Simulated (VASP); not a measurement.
Crystal: SmScO3.

```
CELL_PARAMETERS angstrom
5.76220 0.00000 0.00000
0.00000 7.96740 0.00000
0.00000 0.00000 5.53430
ATOMIC_POSITIONS crystal
Sm 0.94310 0.25000 0.01460
Sm 0.05690 0.75000 0.98540
Sm 0.55690 0.75000 0.51460
Sm 0.44310 0.25000 0.48540
Sc 0.50000 0.00000 0.00000
Sc 0.50000 0.50000 0.00000
Sc 0.00000 0.00000 0.50000
Sc 0.00000 0.50000 0.50000
O 0.30560 0.93940 0.69860
O 0.69440 0.43940 0.30140
O 0.19440 0.06060 0.19860
O 0.80560 0.56060 0.80140
O 0.69440 0.06060 0.30140
O 0.30560 0.56060 0.69860
O 0.80560 0.93940 0.80140
O 0.19440 0.43940 0.19860
O 0.54880 0.25000 0.88820
O 0.45120 0.75000 0.11180
O 0.95120 0.75000 0.38820
O 0.04880 0.25000 0.61180
```

```yaml
Program: VASP 6.6.1
Task: relaxation of cell and atoms
Functional: PBEsol
Potentials_or_basis: VASP PAW PBE potentials, release 64 (Sm_3, Sc_sv, O), 4f in core
Cutoff: 600 eV
k_mesh: 4 × 3 × 4
Occupations: gaussian, width 0.05 eV
Spin: no spin polarisation
```

At the start: pressure -2.6 GPa; volume 12.70 Å³/atom.

Question: How do energy, volume and symmetry change on relaxing?

Answer: Over 12 steps the energy falls by 4.7 meV/atom and the volume is 12.50 Å³/atom (-1.6 %); space group Pnma (No. 62, to 0.05 Å).

Step by step:
```csv
step,energy change (eV),largest force (eV/Å),pressure (GPa),volume (Å³)
1,0.0000,0.3190,-2.56,254.08
2,-0.0461,0.1735,2.64,246.70
3,-0.0608,0.2206,0.86,249.09
4,-0.0850,0.0843,0.21,249.79
5,-0.0867,0.0778,0.00,250.03
6,-0.0906,0.0818,-0.05,250.12
7,-0.0922,0.0902,-0.11,250.22
8,-0.0943,0.0279,0.13,249.89
9,-0.0943,0.0190,0.18,249.83
10,-0.0943,0.0191,-0.25,250.42
11,-0.0946,0.0105,-0.03,250.12
12,-0.0946,0.0073,-0.01,250.09
```

Final structure:
```yaml
crystal:
  lattice:
    - [5.75228, 0.00000, 0.00000]
    - [0.00000, 7.92652, 0.00000]
    - [0.00000, 0.00000, 5.48490]
  atoms:
    - { symbol: Sm, position: [0.93884, 0.25000, 0.01803] }
    - { symbol: Sm, position: [0.06116, 0.75000, 0.98197] }
    - { symbol: Sm, position: [0.56116, 0.75000, 0.51803] }
    - { symbol: Sm, position: [0.43884, 0.25000, 0.48197] }
    - { symbol: Sc, position: [0.50000, 0.00000, 0.00000] }
    - { symbol: Sc, position: [0.50000, 0.50000, 0.00000] }
    - { symbol: Sc, position: [0.00000, 0.00000, 0.50000] }
    - { symbol: Sc, position: [0.00000, 0.50000, 0.50000] }
    - { symbol: O, position: [0.30309, 0.93795, 0.69488] }
    - { symbol: O, position: [0.69691, 0.43795, 0.30512] }
    - { symbol: O, position: [0.19691, 0.06205, 0.19488] }
    - { symbol: O, position: [0.80309, 0.56205, 0.80512] }
    - { symbol: O, position: [0.69691, 0.06205, 0.30512] }
    - { symbol: O, position: [0.30309, 0.56205, 0.69488] }
    - { symbol: O, position: [0.80309, 0.93795, 0.80512] }
    - { symbol: O, position: [0.19691, 0.43795, 0.19488] }
    - { symbol: O, position: [0.54698, 0.25000, 0.88167] }
    - { symbol: O, position: [0.45302, 0.75000, 0.11833] }
    - { symbol: O, position: [0.95302, 0.75000, 0.38167] }
    - { symbol: O, position: [0.04698, 0.25000, 0.61833] }
```

Caveat: the PAW data sets were made with another functional, which shifts forces and pressure a little.

Timing: the PBEsol cell relaxation behind this (20 atoms in its input) took 67 min of wall time on one MPI rank of Intel Xeon 6975P-C (Granite Rapids). The command was `mpirun -np 1 vasp_std > vasp.out`. The host was shared with other jobs.
